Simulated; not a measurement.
Sn$_{2}$Pt: enthalpy against pressure

Sn$_{2}$Pt, Fm-3m, a = 6.480 Å. The structure is a COD entry; whether it is the stable form wasn't checked. The program: r2SCAN, PAW, 500 eV, Γ-centred 12×12×12 mesh on 3 atoms, Gaussian smearing 0.10 eV; no spin polarisation. Cell and atoms are relaxed at each pressure, and no other structure is tried, so the rows at high pressure may lie past a change of phase. y is the enthalpy over the state at zero pressure; there V0 = 22.679 Å³/atom. The pressures are the targets, met within 0.07 GPa.

| P (GPa) | y (eV/atom) |
| --- | --- |
| -2.0 | -0.2859 |
| 0.0 | 0.0000 |
| 2.0 | 0.2805 |
| 5.0 | ? |
| 10.0 | 1.3580 |
| 20.0 | 2.6295 |
| 40.0 | 5.0013 |

Task: Fit y = c1 P + c2 P² + c3 P³ to the other rows, say what c1 and c2 mean, and predict the missing value.

Result: Least squares on the rows shown. y = 0.14116 P − 0.00056727 P² + 4.1025×10⁻⁶ P³. Since dH/dP = V, c1 is V0: 0.14116 eV/GPa × 160.2 = 22.614 Å³ against 22.679; c2 = −V0/(2B0) gives B0 = 124 GPa, where a Birch–Murnaghan fit to the volumes of the same runs (not shown) gives 105 GPa: a cubic over this range folds the higher terms into c2. At P = 5.0 the fit asked for gives 0.6921 eV/atom. The run gave 0.6922 eV/atom, so the fit is 0.0001 eV/atom too low, within the rms miss on the fitted rows (0.0008 eV/atom).

Spin–orbit coupling is left out, which can shift energies with elements as heavy as these.

Timing: 7 of the runs behind this (inputs of 3 atoms) took 43 to 86 s of wall time each (median 72 s), on one thread of Arm Neoverse V1 or Arm Neoverse V2. Among them: r2SCAN cell relaxation, 86 s. Launch command: `dft run input.yaml --threads 1 --pin off --max-ram 2560MiB --backend cpu --events-out ev --progress --plain --runs-dir out`. The hosts were shared, and the program was a development build.
